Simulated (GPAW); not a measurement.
BN: relaxation of cell and atoms with revPBE

The system is BN.

```
N B
1.0
     0.00000    1.81300    1.81300
     1.81300    0.00000    1.81300
     1.81300    1.81300    0.00000
N B
1 1
Direct
  0.25000 0.25000 0.25000
  0.00000 0.00000 0.00000
```

The cell is a database's computed one.

```json
{
  "Program": "GPAW 26.7.0",
  "Task": "relaxation of cell and atoms",
  "Functional": "revPBE",
  "Potentials or basis": "the program's PAW data sets (release 1.2.1) made for this functional",
  "Cutoff": "800 eV",
  "Basis": "pw",
  "k mesh": "13 × 13 × 13",
  "Occupations": "fermi-dirac, width 0.05 eV",
  "Spin": "no spin polarisation",
  "Maxiter": "150",
  "Optimizer": "BFGS",
  "Fmax": "0.02 eV/Å",
  "Max steps": "60",
  "Convergence": "density=1e-05 forces=0.0001"
}
```

- Relaxed volume: 6.01 Å³/atom
- Relaxed cell: a = 2.571 Å, b = 2.571 Å, c = 2.571 Å, α = 60.00°, β = 60.00°, γ = 60.00°
- Space group after relaxing (to 0.05 Å): F-43m (No. 216)
- Energy gained by relaxing: 0.8 meV/atom
- Ionic steps: 3
- Pressure after relaxing: 0.0 GPa
- Band gap on the k mesh: 4.55 eV, indirect (least direct gap 8.80 eV)

The path:
| step | energy change (eV) | largest force (eV/Å) | pressure (GPa) | volume (Å³) |
| --- | --- | --- | --- | --- |
| 1 | 0.0000 | 0.0000 | 2.86 | 11.92 |
| 2 | -0.0006 | 0.0000 | 2.01 | 11.95 |
| 3 | -0.0016 | 0.0000 | 0.01 | 12.01 |

Final structure:
```
CELL_PARAMETERS angstrom
0.00000 1.81766 1.81766
1.81766 0.00000 1.81766
1.81766 1.81766 0.00000
ATOMIC_POSITIONS crystal
N 0.25000 0.25000 0.25000
B 0.00000 0.00000 0.00000
```

Levels at points of the mesh, in eV from the valence-band top:
```
           k point  band 2  band 3  band 4  band 5  band 6  band 7
(0.00, 0.00, 0.00)    0.00    0.00    0.00    8.80    8.80    8.80
```

Run time: 30 s on 1 thread of Arm Neoverse V2, on a shared host, peak memory 0.17 GiB.

Caveat: the real-space grid changes only in steps as the cell moves; an odd mesh through Γ misses points on the zone boundary, where band edges often lie. revPBE gaps usually lie below the measured ones, often by a third to a half.
